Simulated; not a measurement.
**Rh: estimating a missing relative**

Theory: DFT PBE, scalar-relativistic, plane waves, PAW. Run with 420 eV cutoff, 18×18×18 k-mesh, Gaussian smearing of 0.10 eV, no spin polarisation.

Starting point, cell and atoms relaxed:

```cif
data_structure
_symmetry_space_group_name_H-M 'Fm-3m'
_symmetry_Int_Tables_number 225
_cell_length_a 3.8299
_cell_length_b 3.8299
_cell_length_c 3.8299
_cell_angle_alpha 90.000
_cell_angle_beta 90.000
_cell_angle_gamma 90.000
_cell_volume 56.18
loop_
_atom_site_label
_atom_site_type_symbol
_atom_site_symmetry_multiplicity
_atom_site_Wyckoff_symbol
_atom_site_fract_x
_atom_site_fract_y
_atom_site_fract_z
_atom_site_occupancy
Rh1 Rh 4 a 0.00000 0.00000 0.00000 1
```

The Rh site (1 of 1 atom in the primitive cell) was filled with other elements, and cell and atoms were relaxed; all kept the space group, which the relaxation cannot lower (axis ratios that it leaves free still change). L is the cube root of the primitive cell's volume, r the tabulated covalent radius (Cordero; sp³ for C, low spin for Mn, Fe and Co). The settings named are the parent's; mesh and smearing follow each cell, and collinear spin was used with Co only.

Spin-orbit coupling is left out, which matters for the bands and energies of heavy elements.

| element | r (Å) | V (Å³/atom) | L (Å) | gap (eV) | ΔH_f (eV/atom) |
| --- | --- | --- | --- | --- | --- |
| Co | 1.26 | 10.91 | 2.218 | metal | 0.016 |
| Pd | 1.39 | 15.32 | 2.483 | metal | 0.000 |
| Rh | 1.42 | 14.04 | 2.413 | metal | 0.000 |
| Ru | 1.46 | 13.83 | 2.400 | metal | 0.113 |

Energies of formation count from the elements' standard states in the same functional (gases as molecules, bromine and mercury as crystals, carbon as graphite, phosphorus as black phosphorus), at zero temperature and without zero-point motion.

Task: Estimate the volume per atom with Ir (r = 1.41 Å) from a straight line of L against r. How good is the estimate?

Result: Least squares gives L = 0.934 + 1.045 r (Å), with an rms miss of 0.059 Å, so L = 2.407 Å and V = L³/1 = 13.95 Å³/atom. The calculation gives 14.50 Å³/atom: the estimate is off by -3.8 % (0.031 Å in L), no more than the line's rms miss. One radius scale is a crude guide here: covalent radii are averages over molecular and coordination compounds and ignore charge transfer, moments and the kind of bonding, which can differ among these elements. Ir shares its group with Co, Rh, so it has as many valence electrons, though the shells beneath differ.

Task: And its gap and formation energy?

Result: Ir is a metal, with ΔH_f = 0.002 eV/atom, within the range of this series. That is zero within the method's error.

Timing: 10 of the runs behind this took 2.7 to 45 s of wall time each (median 5.3 s), on 1 to 4 threads of Arm Neoverse V1 or Intel Xeon 6975P-C (Granite Rapids), where recorded. Some hosts were shared with other jobs. The program was a development build.
